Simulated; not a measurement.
This run on CeSi2Rh2 needs a look.

Contents of input.yaml:

```yaml
crystal:
  lattice:
    - [-3.87222129, 3.87222129, 9.52677908]
    - [3.87222129, -3.87222129, 9.52677908]
    - [3.87222129, 3.87222129, -9.52677908]
  atoms:
    - { symbol: Ce, position: [0.0, 0.0, 0.0], spin: 1.0 }
    - { symbol: Rh, position: [0.25, 0.75, 0.5], spin: 0.6 }
    - { symbol: Rh, position: [0.75, 0.25, 0.5], spin: 0.6 }
    - { symbol: Si, position: [0.37562258, 0.37562258, 0.0] }
    - { symbol: Si, position: [0.62437742, 0.62437742, 0.0] }
hamiltonian:
  xc: lda
  pseudopotentials: { kind: paw }
magnetization:
  spin_polarized: true
kpoints:
  mp_grid: { grid: [9, 9, 9] }
scf:
  occupations: { method: fermi_dirac, width: 0.05 }
  n_extra_bands: 12
  max_iter: 50
output:
  forces: true
  stress: true
  eigenvalues: true
  dos: { projected: true, de: 0.05, nscf_kmesh: { grid: [14, 14, 14] } }
```

Potentials or basis: built-in PAW.

Launch:

```console
$ dft run input.yaml --threads 2 --pin off --max-ram 5632MiB --backend cpu --events-out ev --progress --plain --runs-dir out
```

Output:

```text
Warning: RAYON_NUM_THREADS=2 ignored (pool sized by the plan → 2); use --threads N
basis.fft_grid_basis auto: the FFT boxes are laid along the combinations [[1, 0, 1], [0, 1, 1], [0, 0, 1]] of the cell's own vectors, 7.744, 7.744 and 10.989 Å long. The dense box has 54×54×75 points. Along the cell's own vectors, as sized, it would have 75×75×75, 1.93 times as many. Of the 16 symmetry operations that the crystal satisfies within crystal.symmetry.tolerance (time reversal apart; of a slab, those that keep its plane) the dense box along the cell's own vectors carries 16, and the one as laid loses 12 of those. basis.fft_grid_basis: typed keeps the cell's own vectors: state it where this run's energies or levels are differenced outside the engine with another run's, or held beside a run that keeps those vectors.
Ce: projections on atomic orbitals take those of the free atom [Kr 4d10] 4f1 5s2 5p6 5d1 6s2, of charge +0.00 (hamiltonian.pseudopotentials.projection_atoms); the dataset's partial waves leave at most 1.4e-5 of an orbital's norm unspanned inside its sphere
scf.n_extra_bands = 12 over 27 filled bands (N_el = 54.0): the run solves 39 bands
Engine: dft, aarch64-unknown-linux-gnu
[... 36 lines left out ...]
SCF iter   8: F=—  HF=-20144.368583 eV  |F-HF|=—  |Δ(HF+E_count)|=   1.98e-1  Δρ=3.80e-3 (↑3.80e-3 ↓2.27e-3)  dr2=1.00e-1  dr2_m=4.17e-2  M=4.288 μB ∫|m|=6.981 μB  β_m=0.38  ethr=1.22e-3  ⟨swp⟩=3.0  Hψ=10641  notcnv=0  defer=2
SCF iter   9: F=—  HF=-20144.635742 eV  |F-HF|=—  |Δ(HF+E_count)|=         —  Δρ=4.56e-3 (↑4.56e-3 ↓3.24e-3)  dr2=2.46e-1  dr2_m=6.10e-2  M=3.382 μB ∫|m|=7.826 μB  β_m=1.00  ethr=1.86e-4  ⟨swp⟩=2.7  Hψ=12359  notcnv=0
Mixer restart at iter 9: flushing history
SCF iter  10: F=—  HF=-20146.207121 eV  |F-HF|=—  |Δ(HF+E_count)|=    1.57e0  Δρ=3.50e-2 (↑3.50e-2 ↓1.50e-2)  dr2=8.04e1  dr2_m=1.64e0  M=9.044 μB ∫|m|=11.685 μB  β_m=0.38  ethr=9.26e-5  ⟨swp⟩=4.9  Hψ=23594  notcnv=1
SCF iter  11: F=—  HF=-20162.014631 eV  |F-HF|=—  |Δ(HF+E_count)|=    1.58e1  Δρ=5.64e-2 (↑5.64e-2 ↓3.73e-2)  dr2=1.32e2  dr2_m=4.70e0  M=-2.000 μB ∫|m|=5.691 μB  β_m=0.28  ethr=9.26e-5  ⟨swp⟩=22.1  Hψ=77352  notcnv=2  defer=144
SCF iter  12: F=—  HF=-20151.104366 eV  |F-HF|=—  |Δ(HF+E_count)|=    1.09e1  Δρ=4.88e-2 (↑4.88e-2 ↓2.25e-2)  dr2=9.01e1  dr2_m=3.49e0  M=-1.684 μB ∫|m|=6.776 μB  β_m=0.40  ethr=9.26e-5  ⟨swp⟩=9.4  Hψ=26128  notcnv=0  defer=314
Error: SIGTERM received: cancelled by the caller after 12 completed SCF iterations
```

What happened, and what is wrong with the input?

The run was cut off at its time limit. The input holds a flaw that was put in on purpose: a lattice typed in bohr.

Timing: the run behind this (5 atoms in its input) was stopped at its time limit after 2.8 min of wall time on 2 threads of Arm Neoverse V1, with a peak memory of 2.3 GiB. The host was shared, and the program was a development build.
